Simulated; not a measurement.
Crystal: PtS.

```
CELL_PARAMETERS angstrom
3.49446 0.00000 0.00000
0.00000 3.49446 0.00000
0.00000 0.00000 6.11629
ATOMIC_POSITIONS crystal
Pt 0.00000 0.50000 0.00000
Pt 0.50000 0.00000 0.50000
S 0.00000 0.00000 0.25000
S 0.00000 0.00000 0.75000
```

The cell comes from a database or a generator and needn't be the stable form of this composition.

Base run:

| Item | Value |
| --- | --- |
| Program | unnamed code |
| Functional | PBEsol |
| Potentials or basis | all-electron LAPW, non-relativistic |
| Cutoff | 281 eV (chosen from the basis error) |
| Basis error allowed | 0.002 eV/atom |
| k mesh | 8 × 8 × 5 |
| Occupations | fermi-dirac, width 0.05 eV |
| Spin | no spin polarisation |

Its results: pressure 13.4 GPa.

Task: The run is repeated on the same cell with these changes: potentials or basis from all-electron LAPW, non-relativistic to all-electron LAPW, inner shells corrected to Dirac's equation. What comes out?

Result: Pressure -2.9 GPa.

Caveats: relativity is left out, which matters for the heavier elements (some runs).

Cost: two timed runs behind this (PBEsol band structure; inputs of 4 atoms) took 76 s of wall time each, on 2 threads of Intel Xeon at 2.5 GHz (Skylake/Cascade Lake). The hosts were shared, and the program was a development build.
